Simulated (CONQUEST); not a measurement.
BiBrO:

```
CELL_PARAMETERS angstrom
3.91600 0.00000 0.00000
0.00000 3.91600 0.00000
0.00000 0.00000 8.07700
ATOMIC_POSITIONS crystal
Bi 0.00000 0.50000 0.15400
Bi 0.50000 0.00000 0.84600
Br 0.00000 0.50000 0.65300
Br 0.50000 0.00000 0.34700
O 0.50000 0.50000 0.00000
O 0.00000 0.00000 0.00000
```

Base run:

| Item | Value |
| --- | --- |
| Program | CONQUEST 1.3 |
| Functional | PBE |
| Potentials or basis | PseudoDojo NC PBE, SZP, grid cutoff 150 Ha |
| k mesh | 4 × 4 × 2 |
| Occupations | fermi-dirac, width 0.05 eV |
| Spin | no spin polarisation |

Its results: band gap on the k mesh 2.22 eV, indirect (least direct gap 2.25 eV); pressure 8.0 GPa; largest force 1.494 eV/Å.

Problem. The run is repeated on the same cell with these changes: k mesh from 4 × 4 × 2 to 5 × 5 × 3. What comes out?

Solution. Band gap on the k mesh 2.12 eV, indirect (least direct gap 2.44 eV); pressure 8.0 GPa; largest force 1.479 eV/Å.

Caveats: the atomic basis is small; spin-orbit coupling is left out, which as a rule narrows the gap of such compounds by several tenths of an eV; the basis of atomic orbitals isn't converged, which shifts pressures, moduli and gaps; forces of over 1 eV/Å show positions far from the minimum, so gaps and moduli don't describe the material at rest; an odd mesh through Γ misses points on the zone boundary, where band edges often lie (some runs).

Time and hardware: of two timed runs behind this (PBE single point), the shorter took 51 s of wall time and the longer 53 s, on one thread of Intel Xeon Platinum 8259CL (Skylake/Cascade Lake). Launch command: `OMP_NUM_THREADS=1 Conquest`. The hosts were shared, so the times are rough.
